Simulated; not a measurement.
Runs of the program on LuP. It takes space group Fm-3m (No. 225, cubic). Conventional cell: a = 5.524 Å, b = 5.524 Å, c = 5.524 Å, α = 90.00°, β = 90.00°, γ = 90.00°. Lu (site symmetry m-3m) has 6 P at 2.76 Å as nearest neighbours. Around P (site symmetry m-3m) lie 6 Lu at 2.76 Å. The cell comes from a database or a generator and needn't be the stable form of this composition.

```csv
task,level,potentials or basis,spin,fixed moment (μB),cell,k mesh,cutoff (eV),smearing,moments locked,basis error allowed,other keys,gap on the mesh (eV),pressure (GPa)
phonons,PBEsol,"all-electron LAPW, scalar-relativistic","collinear, ferromagnetic start, moments held on the sites",-,as given,8 × 8 × 8,269,fermi-dirac 0.1 eV,"each atom's moment, at its start value",0.00025 eV/atom,hamiltonian.pseudopotentials.lapw.basis_error = 0.00025,none,-
band structure,BLYP,"all-electron LAPW, inner shells corrected to Dirac's equation","collinear, random start",1.0,as given,8 × 8 × 8,229,gaussian 0.01 eV,-,0.0005 eV/atom,-,-,(a)
relaxation of the atoms,LDA,"all-electron LAPW, scalar-relativistic",off,-,atoms relaxed from: atoms moved at random,6 × 6 × 6,-,methfessel-paxton 0.15 eV,-,0.00025 eV/atom,hamiltonian.pseudopotentials.lapw.basis_error = 0.00025,-,-6.3
electric field gradients,BLYP+D3(BJ),all-electron PAW datasets made for the crystal,off,-,as given,8 × 8 × 8,340,fermi-dirac 0.1 eV,-,-,-,none,-3.2
```

Task: Estimate the missing entries.

Result: (a) 4.2.

Caveats: spin-orbit coupling is left out, which moves the levels of the heavy elements (some runs); a metal's response needs a denser mesh (some runs); each atom's moment is held at its typed value, so this isn't a free magnetic state (some runs); the total moment is fixed, so each spin has its own Fermi level (some runs); pairwise dispersion overbinds metals, which lowers pressure and volume (some runs).

A k mesh can miss the band edges, and the runs leave out spin-orbit coupling on Lu.

A gap of «none» marks a metal or a gap under the smearing width.

The runs don't all hold the same shells in valence.

Runs at the PBE level aren't shown here.

Run times: 4 timed runs behind this took 8.4 s to 3.8 min of wall time each, on one thread of Arm Neoverse V1 or Arm Neoverse V2. For example: BLYP band structure (2 atoms), 30 s; LDA relaxation (2 atoms), 2.6 min; PBEsol phonon run, 3.8 min. Launch command: `dft run input.yaml --threads 1 --pin off --max-ram 2560MiB --backend cpu --events-out ev --progress --plain --runs-dir out`. Each time covers all that its run computed. The hosts were shared, so the times are rough. The program was a development build.
